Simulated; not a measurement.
The system is ZrO2.

```xyz
12
Lattice="7.6661 0.0000 0.0000 0.0000 3.4478 0.0000 0.0000 0.0000 5.4258" Properties=species:S:1:pos:R:3 pbc="T T T"
Zr    1.2999    2.5858    4.6448
Zr    5.1330    2.5858    3.4940
Zr    2.5331    0.8619    1.9318
Zr    6.3662    0.8619    0.7811
O     6.8230    2.5858    4.8374
O     4.9321    0.8619    4.7153
O     1.0990    0.8619    3.4234
O     2.9899    2.5858    3.3013
O     4.6762    0.8619    2.1245
O     6.5671    2.5858    2.0024
O     2.7340    2.5858    0.7105
O     0.8431    0.8619    0.5884
```

Measurements of this composition are mostly on another form, of space group No. 14.

Base run:

- Program: an electronic-structure code
- Functional: PBE
- Potentials or basis: built-in PAW
- Cutoff: 250 eV
- Density cutoff: 1000 eV
- k mesh: 4 × 8 × 5
- Occupations: fermi-dirac, width 0.05 eV
- Spin: no spin polarisation

Its results: band gap on the k mesh 4.05 eV, indirect (least direct gap 4.28 eV); pressure -0.5 GPa; largest force 0.319 eV/Å.

The run is repeated on the same cell with these changes: cutoff from 250 eV to 420 eV (not typed: the program's choice for these potentials); k mesh from 4 × 8 × 5 to 6 × 14 × 9. What comes out?

Band gap on the k mesh 4.16 eV, indirect (least direct gap 4.34 eV); pressure 3.3 GPa; largest force 0.083 eV/Å.

Caveats: odd divisions of the mesh miss points on the zone boundary, where band edges often lie, so the gap on the mesh can be too wide; the pressure holds a Pulay correction of +74.2 GPa for the finite cutoff (some runs); the cutoff lies under the one recommended for these potentials (some runs).

A k mesh can miss the band edges.

Of two timed runs behind this (PBE single point; inputs of 12 atoms), the shorter took 5.1 s of wall time and the longer 26 s, on 4 threads of Arm Neoverse V1. Launch command: `dft run input.yaml --threads 4 --pin off --max-ram 11264MiB --backend cpu --events-out ev --progress --plain --runs-dir out`. The hosts were shared with other jobs. The program was a development build.
